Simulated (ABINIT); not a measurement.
Runs of ABINIT 10.8.3 (patched build) on PbO (Litharge). Symmetry: P4/nmm, No. 129, tetragonal system. The conventional cell has a = 3.990 Å, b = 3.990 Å, c = 5.010 Å, α = 90.00°, β = 90.00°, γ = 90.00°. Around Pb (site symmetry 4mm) lie 4 O at 2.33 Å. O (site symmetry -4m2) has 4 Pb at 2.33 Å as nearest neighbours. 

```csv
task,level,potentials or basis,spin,k mesh,cutoff (eV),smearing,k points of the masses,bands of the masses,fine-grid cutoff,scissor shift (eV),dielectric constant of the model screening,mesh quality,gap on the mesh (eV),pressure (GPa),largest force (eV/Å)
effective masses,PBE,JTH PAW PBE v2.0,"SOC, no magnetisation",5 × 5 × 4,626,fixed,"[[0.0, 0.0, 0.0], [0.4, 0.4, 0.0]]","[[39, 40], [41, 42]]",1224.51 eV,-,-,not flagged,-,(c),(b)
optical spectrum by the Bethe-Salpeter equation,LDA,PseudoDojo NC SR LDA v0.4.1 standard,off,"4 × 4 × 4, shifted",952,fixed,-,-,-,0.5,6.64,coarse,-,-,0.56
positron lifetime,PBE,JTH PAW PBE v2.0,off,5 × 5 × 4,626,fermi-dirac 0.05 eV,-,-,1224.51 eV,-,-,not flagged,1.62,2.9,0.02
dielectric tensor,LDA,PseudoDojo NC SR LDA v0.4.1 standard,off,"4 × 4 × 4, shifted",952,fixed,-,-,-,-,-,coarse,-,-,(a)
single point,PBE,PseudoDojo NC SR PBE v0.4.1 standard,off,5 × 5 × 4,952,fermi-dirac 0.05 eV,-,-,-,-,-,not flagged,1.61,-,0.06
```

Alike in all rows: cell as given.

**Question.** Estimate the missing entries.

**Answer.** (a) 0.55; (b) 0.04; (c) 2.8.

Caveats: some runs use coarse meshes; spin-orbit coupling is left out, which as a rule narrows the gap of such compounds by several tenths of an eV (some runs); an odd mesh through Γ misses points on the zone boundary, where band edges often lie (some runs); the masses are taken at a mesh point that needn't be the band's extremum (some runs); spectra need much finer meshes, so this one isn't converged (some runs); the scissor shift was typed, not computed (some runs); exciton levels on so few k points bind far too strongly (some runs); the PAW basis is incomplete for the positron (some runs).

A k mesh can miss the band edges, and rows without SOC leave out spin-orbit coupling on Pb.

Timing: 5 timed runs behind this (inputs of 4 atoms) needed 41 s to 12 min of wall time each (median 6.6 min), on 1 to 4 threads or MPI ranks of various Arm Neoverse and Intel Xeon processors. Among them: PBE single point, 41 s on 4 MPI ranks. The hosts were shared with other jobs.
